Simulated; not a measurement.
The calculation used DFT PBE, scalar-relativistic, plane waves, PAW. All cells share a 420 eV cutoff and Γ-centred k meshes spaced at most about 0.3 Å⁻¹ (about 0.25 or finer for metals, 2π included). No spin polarisation.

These are static total energies at zero pressure.

Two forms of CsI4 were relaxed alike.

A.

```cif
data_structure
_symmetry_space_group_name_H-M 'Im-3m'
_symmetry_Int_Tables_number 229
_cell_length_a 8.4251
_cell_length_b 8.4251
_cell_length_c 8.4251
_cell_angle_alpha 90.000
_cell_angle_beta 90.000
_cell_angle_gamma 90.000
_cell_volume 598.03
loop_
_atom_site_label
_atom_site_type_symbol
_atom_site_symmetry_multiplicity
_atom_site_Wyckoff_symbol
_atom_site_fract_x
_atom_site_fract_y
_atom_site_fract_z
_atom_site_occupancy
Cs1 Cs 2 a 0.00000 0.00000 0.00000 1
I1 I 8 c 0.25000 0.25000 0.25000 1
```

B.

```cif
data_structure
_symmetry_space_group_name_H-M 'F-43m'
_symmetry_Int_Tables_number 216
_cell_length_a 10.1939
_cell_length_b 10.1939
_cell_length_c 10.1939
_cell_angle_alpha 90.000
_cell_angle_beta 90.000
_cell_angle_gamma 90.000
_cell_volume 1059.30
loop_
_atom_site_label
_atom_site_type_symbol
_atom_site_symmetry_multiplicity
_atom_site_Wyckoff_symbol
_atom_site_fract_x
_atom_site_fract_y
_atom_site_fract_z
_atom_site_occupancy
Cs1 Cs 4 c 0.25000 0.25000 0.25000 1
I1 I 16 e 0.12522 0.12522 0.87478 1
```

Problem. Which would you expect to be lower, and how large is the difference?

Solution. B is lower, by 254 meV/atom. A has space group Im-3m (No. 229), 59.8 Å³/atom and no gap on its mesh; B has space group F-43m (No. 216), 53.0 Å³/atom and no gap. Counting I atoms around Cs (those within 1.25 times the shortest such distance or 1.15 times the sum of covalent radii, 1.27 where that leaves under three), A has Cs 8 and B has Cs 12. The denser one is the lower, and pressure would at first widen the difference. Both come from invented guesses. The lowest form computed isn't among them: it has space group P2_1/c (No. 14), 53.2 Å³/atom, is reached from a Materials Project cell and lies 0.33 eV/atom below the best shown.

Spin–orbit coupling, which can matter for I, is left out. In Im-3m, F-43m an odd number of electrons in the primitive cell allows no gap without spin; a larger cell or a magnetic state could open one. A magnetic state wasn't ruled out in cells without spin, among them Im-3m, F-43m. Cells relaxed within their symmetry can be saddle points. Some structure types and database cells were kept out of the candidates from the start, so a known form may be missing.
